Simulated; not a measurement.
# GaP (F-43m), symmetry broken, then relaxed

Level of theory: DFT PBE, scalar-relativistic, plane waves, PAW. Settings: plane waves to 420 eV, k-mesh 6×6×6 (Γ-centred), Gaussian smearing 0.05 eV. No spin polarisation. Energies are free energies at this smearing, counted from the undisturbed cell; pressure is positive in compression.

The starting cell (relaxed at this level):

```
Ga P
1.0
     0.00000   -2.75254   -2.75254
    -2.75254    0.00000   -2.75254
     2.75254    2.75254   -5.50507
Ga P
2 2
Cartesian
  0.0000 0.0000 0.0000
  0.0000 0.0000 -5.5051
  1.3763 1.3763 -6.8813
  -1.3763 -1.3763 -6.8813
```

The atoms are displaced (Å, in the unstrained cell):

| atom | ux | uy | uz |
| --- | --- | --- | --- |
| Ga1 | -0.147 | -0.030 | -0.033 |
| Ga2 | 0.167 | -0.132 | -0.065 |
| P3 | -0.046 | 0.098 | -0.086 |
| P4 | 0.026 | 0.065 | 0.185 |

Cell and atoms are then relaxed.

Question: Does the relaxation return to the undisturbed structure?

Answer: Yes (up to a choice of domain or origin): same space group and volume, and an energy 0.0 meV/atom from it. The disturbance itself cost 129.6 meV/atom. The final space group reads F-43m (tolerance 0.05 Å) and the volume changes by 0.06 %.

Final structure:

```xyz
4
Lattice="-0.0003 -2.7540 -2.7541 -2.7544 -0.0002 -2.7542 2.7501 2.7500 -5.5039" Properties=species:S:1:pos:R:3 pbc="T T T"
Ga    2.7490   -0.0040   -8.2580
Ga   -0.0020   -0.0028   -5.5057
P     1.3731    1.3741   -6.8819
P    -1.3782   -1.3788   -6.8838
```

The relaxation, step by step (energy from the first step; small jumps at an unchanged geometry come where the plane waves are selected anew for the new cell):

| step | ΔE (meV/atom) | largest force component (eV/Å) | pressure (GPa) |
| --- | --- | --- | --- |
| 1 | 0.0 | 1.599 | 1.31 |
| 2 | -118.4 | 0.533 | 0.58 |
| 3 | -129.4 | 0.017 | 0.06 |
| 4 | -129.6 | 0.001 | 0.01 |
| 5 | -129.6 | 0.001 | 0.01 |

Frames along the relaxation (Å, eV/Å):

```xyz
4
Lattice="0.000 -2.753 -2.753 -2.753 0.000 -2.753 2.753 2.753 -5.505" Properties=species:S:1:pos:R:3:forces:R:3 pbc="T T T" step=1
Ga   -0.147   -0.030   -0.033    0.773    1.025    0.001
Ga    0.167   -0.132   -5.570    0.024    1.423    1.372
P     1.330    1.474   -6.968   -0.544   -1.095    0.227
P    -1.350   -1.311   -6.697   -0.252   -1.353   -1.599
4
Lattice="0.047 -2.712 -2.726 -2.730 0.038 -2.717 2.812 2.766 -5.553" Properties=species:S:1:pos:R:3:forces:R:3 pbc="T T T" step=2
Ga   -0.028    0.021   -0.005    0.154    0.237    0.092
Ga    0.091    0.004   -5.498    0.176    0.531    0.226
P     1.421    1.441   -6.900   -0.017   -0.235   -0.133
P    -1.257   -1.304   -6.839   -0.314   -0.533   -0.185
4
Lattice="-0.009 -2.757 -2.758 -2.762 -0.007 -2.760 2.739 2.742 -5.491" Properties=species:S:1:pos:R:3:forces:R:3 pbc="T T T" step=3
Ga   -0.008    0.002   -0.002    0.004   -0.002   -0.003
Ga   -0.010   -0.017   -5.503   -0.017    0.005    0.004
P     1.353    1.369   -6.876    0.017   -0.003    0.002
P    -1.390   -1.392   -6.885   -0.004    0.001   -0.003
4
Lattice="0.000 -2.754 -2.754 -2.754 0.000 -2.754 2.750 2.750 -5.504" Properties=species:S:1:pos:R:3:forces:R:3 pbc="T T T" step=4
Ga   -0.001    0.000    0.000    0.001   -0.001    0.000
Ga   -0.002   -0.003   -5.506    0.000    0.000   -0.001
P     1.373    1.374   -6.882    0.000   -0.001    0.000
P    -1.378   -1.379   -6.884    0.000    0.001    0.000
4
Lattice="0.000 -2.754 -2.754 -2.754 0.000 -2.754 2.750 2.750 -5.504" Properties=species:S:1:pos:R:3:forces:R:3 pbc="T T T" step=5
Ga   -0.001    0.000    0.000    0.000   -0.001    0.000
Ga   -0.002   -0.003   -5.506    0.000    0.000    0.000
P     1.373    1.374   -6.882    0.000   -0.001    0.000
P    -1.378   -1.379   -6.884    0.000    0.001    0.000
```

Cost: 3 runs of about 1.6 core-minutes in all, on Oxide Virtual Turin-like Processor (Zen 5) (shared hosts).